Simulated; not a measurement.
## Ta3Sb, a database entry at a rescaled volume

```yaml
crystal:
  lattice:
    - [5.31233, 0.00000, 0.00000]
    - [0.00000, 5.31233, 0.00000]
    - [0.00000, 0.00000, 5.31233]
  atoms:
    - { symbol: Ta, position: [0.25000, 0.00000, 0.50000] }
    - { symbol: Ta, position: [0.50000, 0.75000, 0.00000] }
    - { symbol: Ta, position: [0.75000, 0.00000, 0.50000] }
    - { symbol: Ta, position: [0.50000, 0.25000, 0.00000] }
    - { symbol: Ta, position: [0.00000, 0.50000, 0.75000] }
    - { symbol: Ta, position: [0.00000, 0.50000, 0.25000] }
    - { symbol: Sb, position: [0.00000, 0.00000, 0.00000] }
    - { symbol: Sb, position: [0.50000, 0.50000, 0.50000] }
```

Method: PBE, no spin polarisation; PAW, plane waves to 420 eV, 7×7×7 Γ-centred mesh, fermi-dirac occupations (width 0.1 eV), atoms fixed.

Is the cell too large or too small?

The pressure is -1.5 GPa (compression positive), so with the atoms held at these fractions the cell would first shrink.

Is it stable against the elements?

-0.10 eV an atom against the elements' usual phases (free molecules for gases, crystals otherwise, with no correction for O₂ or N₂), so it is bound against them; other compounds may still compete. Relaxing would lower it.

What happens at the Fermi level?

It is a metal, with about 2.4 states/eV a cell as the mean within 0.25 eV of the Fermi level, mostly Ta d (92 %).

Describe some of the short contacts.

Ta–Ta at 2.66 Å: least valence density 0.47 e/Å³ and ELF 0.39 there. Ta–Sb at 2.97 Å: least valence density 0.25 e/Å³ and ELF 0.24 there. These are pseudo-fields; inside the PAW spheres they differ from the all-electron ones.

Origin: a database entry at a rescaled volume.

Timing: the run behind this (8 atoms in its input) took 76 s on one thread (processor not recorded). The program was a development build.
